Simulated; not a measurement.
EuGe3Rh:

```
CELL_PARAMETERS angstrom
-2.20492 2.20492 5.03500
2.20492 -2.20492 5.03500
2.20492 2.20492 -5.03500
ATOMIC_POSITIONS crystal
Eu 0.00196 0.00196 0.00000
Rh 0.34877 0.34877 0.00000
Ge 0.58654 0.58654 0.00000
Ge 0.74427 0.24427 0.50000
Ge 0.24427 0.74427 0.50000
```

The cell is a database's computed one.

| Item | Value |
| --- | --- |
| Program | unnamed code |
| Task | relaxation of cell and atoms |
| Functional | RPBE |
| Dispersion | D4 |
| Potentials or basis | built-in PAW |
| Cutoff | 420 eV (not typed: the program's choice for these potentials) |
| k mesh | 9 × 9 × 9 |
| Occupations | fermi-dirac, width 0.05 eV |
| Spin | collinear spin, ferromagnetic start |
| Starting moments | [7.0, 0.6, 0.0, 0.0, 0.0] μB |

At the start: volume 19.58 Å³/atom.

**Question.** Where does the relaxation end?

**Answer.** It ends after 4 steps and the volume is 19.19 Å³/atom (-2.0 %); space group I4mm (No. 107, to 0.05 Å); moment 6.71 μB per cell.

Step by step:
```tsv
step	energy change (eV)	largest force (eV/Å)	volume (Å³)
1	0.0000	0.0880	97.91
2	-0.0132	0.0320	95.47
3	-0.0138	0.0062	95.93
4	-0.0129	0.0063	95.93
```

Final structure:
```
Eu Rh Ge
1.0
    -2.18491    2.18491    5.02372
     2.18491   -2.18491    5.02372
     2.18491    2.18491   -5.02372
Eu Rh Ge
1 1 3
Direct
  0.00139 0.00139 0.00000
  0.35020 0.35020 0.00000
  0.58736 0.58736 0.00000
  0.74342 0.24342 0.50000
  0.24342 0.74342 0.50000
```

Caveat: the plane-wave basis is chosen anew once the cell has moved, so the energies of steps on either side of that aren't comparable; without U or exact exchange the f levels are misplaced, which can close gaps and shift moments and volumes; the PAW data sets come from PBE, with cores solved anew for the run's functional, which leaves a small shift of forces and pressure.

The RPBE+D4 cell relaxation behind this (5 atoms in its input) needed 68 s (wall time) on 2 threads of AMD EPYC 9R45 (Zen 5), with a peak memory of 0.83 GiB. Launch command: `dft run input.yaml --threads 2 --pin off --max-ram 5632MiB --backend cpu --events-out ev --progress --plain --runs-dir out`. The host was shared with other jobs. The program was a development build.
